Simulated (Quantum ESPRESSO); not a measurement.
# InAs (P6_3mc) in Quantum ESPRESSO: band structure with r2SCAN

Aim: the band structure of InAs with r2SCAN.

Everything below comes from runs of Quantum ESPRESSO 7.5. Logs are shortened: lines on timing, memory, paths and dates and some standing lists are left out, and cuts for length are marked.

## 1. The structure

Symmetry: P6_3mc, No. 186, hexagonal system. The conventional cell has a = 4.311 Å, b = 4.311 Å, c = 7.089 Å, α = 90.00°, β = 90.00°, γ = 120.00°. Around In (site symmetry 3m) lie 4 As at 2.64 to 2.65 Å. As (site symmetry 3m) has 4 In at 2.64 to 2.65 Å as nearest neighbours.

Measurements of this composition are mostly on another form, of space group No. 216.

## 2. Band structure, r2SCAN

Input file pw.in:

```
&CONTROL
  calculation = 'scf'
  prefix = 'pwscf'
  outdir = './tmp'
  pseudo_dir = './pseudo'
  tprnfor = .true.
  tstress = .true.
  disk_io = 'low'
/
&SYSTEM
  ibrav = 0
  celldm(1) = 8
  nat = 4
  ntyp = 2
  ecutwfc = 70
  nbnd = 26
  input_dft = 'r2scan'
  occupations = 'smearing'
  smearing = 'fd'
  degauss = 0.00367493
  nosym = .true.
/
&ELECTRONS
  conv_thr = 1d-08
  electron_maxstep = 120
  mixing_beta = 0.5
/
ATOMIC_SPECIES
In   114.8180 In_ONCV_PBE-1.2.upf
As    74.9216 As_ONCV_PBE-1.2.upf
CELL_PARAMETERS alat
  1.0184205809673   0.0000000000000   0.0000000000000
 -0.5092102904955   0.8819780948542   0.0000000000000
  0.0000000000000   0.0000000000000   1.6744829127996
ATOMIC_POSITIONS crystal
In     0.3333333333    0.6666666667    0.0005881400
In     0.6666666667    0.3333333333    0.5005881400
As     0.3333333333    0.6666666667    0.3749118600
As     0.6666666667    0.3333333333    0.8749118600
K_POINTS automatic
7 7 4 0 0 0
```

Input file bands.in:

```
&CONTROL
  calculation = 'bands'
  prefix = 'pwscf'
  outdir = './tmp'
  pseudo_dir = './pseudo'
  disk_io = 'low'
  verbosity = 'high'
/
&SYSTEM
  ibrav = 0
  celldm(1) = 8
  nat = 4
  ntyp = 2
  ecutwfc = 70
  nbnd = 26
  input_dft = 'r2scan'
  occupations = 'smearing'
  smearing = 'fd'
  degauss = 0.00367493
  nosym = .true.
/
&ELECTRONS
  conv_thr = 1d-08
  electron_maxstep = 120
  mixing_beta = 0.5
  diago_full_acc = .true.
  startingwfc = 'random'
/
ATOMIC_SPECIES
In   114.8180 In_ONCV_PBE-1.2.upf
As    74.9216 As_ONCV_PBE-1.2.upf
CELL_PARAMETERS alat
  1.0184205809673   0.0000000000000   0.0000000000000
 -0.5092102904955   0.8819780948542   0.0000000000000
  0.0000000000000   0.0000000000000   1.6744829127996
ATOMIC_POSITIONS crystal
In     0.3333333333    0.6666666667    0.0005881400
In     0.6666666667    0.3333333333    0.5005881400
As     0.3333333333    0.6666666667    0.3749118600
As     0.6666666667    0.3333333333    0.8749118600
K_POINTS crystal
60
 0.0000000000  0.0000000000  0.0000000000 1
 0.0625000000  0.0000000000  0.0000000000 1
 0.1250000000  0.0000000000  0.0000000000 1
 0.1875000000  0.0000000000  0.0000000000 1
 0.2500000000  0.0000000000  0.0000000000 1
 0.3125000000  0.0000000000  0.0000000000 1
 0.3750000000  0.0000000000  0.0000000000 1
 0.4375000000  0.0000000000  0.0000000000 1
 0.5000000000  0.0000000000  0.0000000000 1
 0.4583333333  0.0833333333  0.0000000000 1
 0.4166666667  0.1666666667  0.0000000000 1
 0.3750000000  0.2500000000  0.0000000000 1
 0.3333333333  0.3333333333  0.0000000000 1
 0.2962962963  0.2962962963  0.0000000000 1
 0.2592592593  0.2592592593  0.0000000000 1
 0.2222222222  0.2222222222  0.0000000000 1
 0.1851851852  0.1851851852  0.0000000000 1
 0.1481481481  0.1481481481  0.0000000000 1
 0.1111111111  0.1111111111  0.0000000000 1
 0.0740740741  0.0740740741  0.0000000000 1
 0.0370370370  0.0370370370  0.0000000000 1
 0.0000000000  0.0000000000  0.0000000000 1
 0.0000000000  0.0000000000  0.1250000000 1
 0.0000000000  0.0000000000  0.2500000000 1
 0.0000000000  0.0000000000  0.3750000000 1
 0.0000000000  0.0000000000  0.5000000000 1
 0.0625000000  0.0000000000  0.5000000000 1
 0.1250000000  0.0000000000  0.5000000000 1
 0.1875000000  0.0000000000  0.5000000000 1
 0.2500000000  0.0000000000  0.5000000000 1
 0.3125000000  0.0000000000  0.5000000000 1
 0.3750000000  0.0000000000  0.5000000000 1
 0.4375000000  0.0000000000  0.5000000000 1
 0.5000000000  0.0000000000  0.5000000000 1
 0.4666666667  0.0666666667  0.5000000000 1
 0.4333333333  0.1333333333  0.5000000000 1
 0.4000000000  0.2000000000  0.5000000000 1
 0.3666666667  0.2666666667  0.5000000000 1
 0.3333333333  0.3333333333  0.5000000000 1
 0.3030303030  0.3030303030  0.5000000000 1
 0.2727272727  0.2727272727  0.5000000000 1
 0.2424242424  0.2424242424  0.5000000000 1
 0.2121212121  0.2121212121  0.5000000000 1
 0.1818181818  0.1818181818  0.5000000000 1
 0.1515151515  0.1515151515  0.5000000000 1
 0.1212121212  0.1212121212  0.5000000000 1
 0.0909090909  0.0909090909  0.5000000000 1
 0.0606060606  0.0606060606  0.5000000000 1
 0.0303030303  0.0303030303  0.5000000000 1
 0.0000000000  0.0000000000  0.5000000000 1
 0.5000000000  0.0000000000  0.5000000000 1
 0.5000000000  0.0000000000  0.3750000000 1
 0.5000000000  0.0000000000  0.2500000000 1
 0.5000000000  0.0000000000  0.1250000000 1
 0.5000000000  0.0000000000  0.0000000000 1
 0.3333333333  0.3333333333  0.0000000000 1
 0.3333333333  0.3333333333  0.1250000000 1
 0.3333333333  0.3333333333  0.2500000000 1
 0.3333333333  0.3333333333  0.3750000000 1
 0.3333333333  0.3333333333  0.5000000000 1
```

Potentials or basis: SG15 PBE 1.2.

The run is started by

```
$ OMP_NUM_THREADS=1 mpirun -n 4 pw.x -nk 4 -in pw.in > pw.out
$ OMP_NUM_THREADS=1 mpirun -n 4 pw.x -nk 4 -in bands.in > bands.out
```

pw.out:

```text
This program is part of the open-source Quantum ESPRESSO suite
     for quantum simulation of materials; please cite
         "P. Giannozzi et al., J. Phys.:Condens. Matter 21 395502 (2009);
         "P. Giannozzi et al., J. Phys.:Condens. Matter 29 465901 (2017);
         "P. Giannozzi et al., J. Chem. Phys. 152 154105 (2020);
     in publications or presentations arising from this work. More details at

     IMPORTANT: XC functional enforced from input :
     Exchange-correlation= R2SCAN
                           (   0   0   0   0   0 497 498)
     Any further DFT definition will be discarded
     Please, verify this is what you really want

     K-points division:     npool     =       4
     Subspace diagonalization in iterative solution of the eigenvalue problem:
     a serial algorithm will be used

     G-vector sticks info
     --------------------
     sticks:   dense  smooth     PW     G-vecs:    dense   smooth      PW
     Sum        1285    1285    379                60983    60983    9717

     Using Slab Decomposition

     bravais-lattice index     =            0
     lattice parameter (alat)  =       8.0000  a.u.
     unit-cell volume          =     770.0797 (a.u.)^3
     number of atoms/cell      =            4
     number of atomic types    =            2
     number of electrons       =        36.00
     number of Kohn-Sham states=           26
     kinetic-energy cutoff     =      70.0000  Ry
     charge density cutoff     =     280.0000  Ry
     scf convergence threshold =      1.0E-08
     mixing beta               =       0.5000
     number of iterations used =            8  plain     mixing
     Exchange-correlation= R2SCAN
                           (   0   0   0   0   0 497 498)

     celldm(1)=   8.000000  celldm(2)=   0.000000  celldm(3)=   0.000000
     celldm(4)=   0.000000  celldm(5)=   0.000000  celldm(6)=   0.000000

     crystal axes: (cart. coord. in units of alat)
               a(1) = (   1.018421   0.000000   0.000000 )
               a(2) = (  -0.509210   0.881978   0.000000 )
               a(3) = (   0.000000   0.000000   1.674483 )

     reciprocal axes: (cart. coord. in units 2 pi/alat)
               b(1) = (  0.981913  0.566908 -0.000000 )
               b(2) = (  0.000000  1.133815  0.000000 )
               b(3) = (  0.000000 -0.000000  0.597199 )

     PseudoPot. # 1 for In read from file:
     In_ONCV_PBE-1.2.upf
     Pseudo is Norm-conserving, Zval = 13.0
     Generated using ONCVPSP code by D. R. Hamann
     Using radial grid of  602 points,  6 beta functions with:
                l(1) =   0
                l(2) =   0
                l(3) =   1
                l(4) =   1
                l(5) =   2
                l(6) =   2

     PseudoPot. # 2 for As read from file:
     As_ONCV_PBE-1.2.upf
     Pseudo is Norm-conserving, Zval =  5.0
     Generated using ONCVPSP code by D. R. Hamann
     Using radial grid of  602 points,  6 beta functions with:
                l(1) =   0
                l(2) =   0
                l(3) =   1
                l(4) =   1
                l(5) =   2
                l(6) =   2

     atomic species   valence    mass     pseudopotential
     In               13.00   114.81800     In( 1.00)
     As                5.00    74.92160     As( 1.00)

     No symmetry found

   Cartesian axes

     site n.     atom                  positions (alat units)
         1        In     tau(   1) = (  -0.0000000   0.5879854   0.0009848  )
         2        In     tau(   2) = (   0.5092103   0.2939927   0.8382263  )
         3        As     tau(   3) = (  -0.0000000   0.5879854   0.6277835  )
         4        As     tau(   4) = (   0.5092103   0.2939927   1.4650250  )

     number of k points=    99  Fermi-Dirac smearing, width (Ry)=  0.0037
                       cart. coord. in units 2pi/alat
        k(    1) = (   0.0000000   0.0000000   0.0000000), wk =   0.0102041
        k(    2) = (   0.0000000   0.0000000   0.1492998), wk =   0.0204082
        k(    3) = (   0.0000000   0.0000000  -0.2985996), wk =   0.0102041
        k(    4) = (   0.0000000   0.1619736   0.0000000), wk =   0.0204082
        k(    5) = (   0.0000000   0.1619736   0.1492998), wk =   0.0204082
        k(    6) = (   0.0000000   0.1619736  -0.2985996), wk =   0.0204082
[... 91 lines left out ...]
        k(   98) = (   0.4208197   0.0809868  -0.2985996), wk =   0.0204082
        k(   99) = (   0.4208197   0.0809868  -0.1492998), wk =   0.0204082

     Dense  grid:    60983 G-vectors     FFT dimensions: (  45,  45,  72)

     WARNING: libxc functional with ID  497 depends
      on external parameters: check the user_guide of
      QE if you need to modify them or to check their
      default values.

     WARNING: libxc functional with ID  498 depends
      on external parameters: check the user_guide of
      QE if you need to modify them or to check their
      default values.

     Initial potential from superposition of free atoms

     starting charge      35.7269, renormalised to      36.0000
     Starting wfcs are random

     Self-consistent Calculation

     iteration #  1     ecut=    70.00 Ry     beta= 0.50
     Davidson diagonalization with overlap
     ethr =  1.00E-02,  avg # of iterations = 10.8

     total energy              =    -232.75691105 Ry
     estimated scf accuracy    <      36.11427689 Ry

     iteration #  2     ecut=    70.00 Ry     beta= 0.50
     Davidson diagonalization with overlap
     ethr =  1.00E-02,  avg # of iterations =  1.0
[... 50 lines left out ...]
     total energy              =    -233.02592326 Ry
     estimated scf accuracy    <       0.00000014 Ry

     iteration # 10     ecut=    70.00 Ry     beta= 0.50
     Davidson diagonalization with overlap
     ethr =  4.01E-10,  avg # of iterations =  1.6

     End of self-consistent calculation

          k = 0.0000 0.0000 0.0000 (  7547 PWs)   bands (ev):

    -7.8085  -7.6382  -7.6354  -7.6354  -7.6128  -7.6128  -7.5101  -7.5101
    -7.4863  -7.4863  -5.7129  -4.2069   0.6514   5.5684   5.5684   6.2539
     6.5464   6.6528   6.6528   7.3479  10.5396  10.5396  10.8370  12.1891
    12.1891  13.9893

          k = 0.0000 0.0000 0.1493 (  7620 PWs)   bands (ev):

    -7.7867  -7.6672  -7.6326  -7.6326  -7.6167  -7.6167  -7.5061  -7.5061
    -7.4894  -7.4894  -5.5432  -4.5094   1.2559   4.5235   5.7001   5.7001
     6.4576   6.4576   7.5065   7.8238  10.7388  10.7388  10.7599  11.8610
    11.8610  13.6354
[... 673 lines left out ...]
          k = 0.4208 0.0810-0.1493 (  7621 PWs)   bands (ev):

    -7.8492  -7.8015  -7.6032  -7.5986  -7.5759  -7.5729  -7.5167  -7.5088
    -7.4953  -7.4837  -4.4380  -3.7931   0.7367   1.6468   3.5984   4.0480
     4.9115   5.3510   8.6482   9.6114  10.6428  11.1009  11.7302  12.5273
    13.6187  14.1653

     the Fermi energy is     6.6708 ev

!    total energy              =    -233.02592327 Ry
     estimated scf accuracy    <          2.9E-09 Ry
     smearing contrib. (-TS)   =      -0.00008266 Ry
     internal energy E=F+TS    =    -233.02584061 Ry

     The total energy is F=E-TS. E is the sum of the following terms:
     one-electron contribution =     -92.49405281 Ry
     hartree contribution      =      64.10002646 Ry
     xc contribution           =     -32.70662975 Ry
     ewald contribution        =    -171.92518451 Ry

     convergence has been achieved in  10 iterations

     Forces acting on atoms (cartesian axes, Ry/au):

     atom    1 type  1   force =     0.00000033    0.00000110   -0.00010126
     atom    2 type  1   force =     0.00000002   -0.00000028   -0.00005004
     atom    3 type  2   force =    -0.00000020   -0.00000035    0.00007581
     atom    4 type  2   force =    -0.00000015   -0.00000047    0.00007549

     Total force =     0.000156     Total SCF correction =     0.000007

     Computing stress (Cartesian axis) and pressure

          total   stress  (Ry/bohr**3)                   (kbar)     P=       -5.04
  -0.00003253  -0.00000000   0.00000000           -4.79       -0.00        0.00
  -0.00000000  -0.00003253   0.00000000           -0.00       -4.79        0.00
   0.00000000   0.00000000  -0.00003777            0.00        0.00       -5.56

=------------------------------------------------------------------------------=
   JOB DONE.
=------------------------------------------------------------------------------=
```

It took 5.9 min on 4 MPI ranks of Arm Neoverse V2, shared host; peak memory 0.88 GiB.

Results:

```
Free energy            : -3170.4792 eV
Pressure               : -0.5 GPa
Band gap on the k mesh : none (metal or under the smearing width)
```

Forces on the atoms (eV/Å):
```
In   0.000  0.000 -0.003
In   0.000  0.000 -0.001
As   0.000  0.000  0.002
As   0.000  0.000  0.002
```

Levels at the corners of the path, in eV from the Fermi level:
```
point  band 16  band 17  band 18  band 19  band 20  band 21
    Γ    -0.42    -0.12    -0.02    -0.02     0.68     3.87
    M    -2.41    -2.00    -1.09     1.71     2.09     3.85
    K    -2.61    -2.61    -2.38     2.75     4.12     4.12
    Γ    -0.42    -0.12    -0.02    -0.02     0.68     3.87
    A    -0.62    -0.62    -0.62     1.22     1.22     4.57
    L    -1.95    -1.84    -1.84     1.43     1.43     3.35
    H    -3.26    -1.56    -1.56     2.19     2.19     4.85
    A    -0.62    -0.62    -0.62     1.22     1.22     4.57
    L    -1.95    -1.84    -1.84     1.43     1.43     3.35
    M    -2.41    -2.00    -1.09     1.71     2.09     3.85
    K    -2.61    -2.61    -2.38     2.75     4.12     4.12
    H    -3.26    -1.56    -1.56     2.19     2.19     4.85
```

Caveat: the potentials were made for another functional, which shifts forces and pressure; spin-orbit coupling is left out, which moves the levels of the heavy elements; this crystal is a semiconductor, whose small gap the functional closes, so the metal is an error of the method.
